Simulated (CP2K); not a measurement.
Runs of CP2K 2026.2 on ZrSeS. The structure is trigonal, space group P3m1 (No. 156). The conventional cell has a = 3.750 Å, b = 3.750 Å, c = 6.235 Å, α = 90.00°, β = 90.00°, γ = 120.00°. Around Zr (site symmetry 3m) lie 3 S at 2.57 Å and 3 Se at 2.70 Å. Se (site symmetry 3m) has 3 Zr at 2.70 Å as nearest neighbours. S (site symmetry 3m) is surrounded by 3 Zr at 2.57 Å. The cell comes from a database or a generator and needn't be the stable form of this composition.

```csv
task,level,potentials or basis,cell,smearing,NGRIDS,points a segment of the path (NPOINTS),bands added on the path,gap on the mesh (eV),pressure (GPa),largest force (eV/Å)
single point,PBEsol,"POTENTIAL_UZH Zr GTH-PBE-q12, Se GTH-PBE-q6, S GTH-PBE-q6; TZVP-MOLOPT-PBE-GTH basis",as given,fermi-dirac 0.05 eV,5,-,-,0.63,-1.4,0.16
band structure,LDA,"GTH_POTENTIALS Zr GTH-PADE-q12, Se GTH-PADE-q6, S GTH-PADE-q6; TZVP-MOLOPT-PBE-GTH basis",as given,fermi-dirac 0.05 eV,5,10,6,0.61,-4.5,(a)
single point,PBEsol,"POTENTIAL_UZH Zr GTH-PBE-q12, Se GTH-PBE-q6, S GTH-PBE-q6; TZVP-MOLOPT-PBE-GTH basis","atoms moved at random, drawn with an rms of 0.05 Å",fermi-dirac 0.05 eV,5,-,-,0.66,-0.3,0.41
band structure,PBEsol,"POTENTIAL_UZH Zr GTH-PBE-q12, Se GTH-PBE-q6, S GTH-PBE-q6; TZVP-MOLOPT-PBE-GTH basis",as given,fermi-dirac 0.01 eV,4,8,6,0.63,-1.4,0.16
```

Alike in all rows: no spin polarisation; k mesh 8 × 8 × 5.

Estimate the missing entries.

(a) 0.30.

Caveats: the basis of atomic orbitals isn't converged, which shifts pressures, moduli and gaps; the potentials were made for another functional, which shifts forces and pressure (some runs); an odd mesh through Γ misses points on the zone boundary, where band edges often lie (some runs); this functional lacks dispersion, which binds the layers, so the pressure and a relaxed spacing across them are unreliable (some runs).

A k mesh can miss the band edges, and the runs leave out spin-orbit coupling on Se, Zr.

Wall-clock times with 3 atoms in the input: LDA band structure, 48 s; PBEsol band structure, 53 s; PBEsol single point (2 runs), 48 to 63 s each. They ran on one thread of Arm Neoverse V1. Launch command of the longest: `OMP_NUM_THREADS=1 cp2k.psmp -i zrses_scf.inp -o zrses_scf.out`. This isn't a like-for-like benchmark. The hosts were shared, so the times are rough.
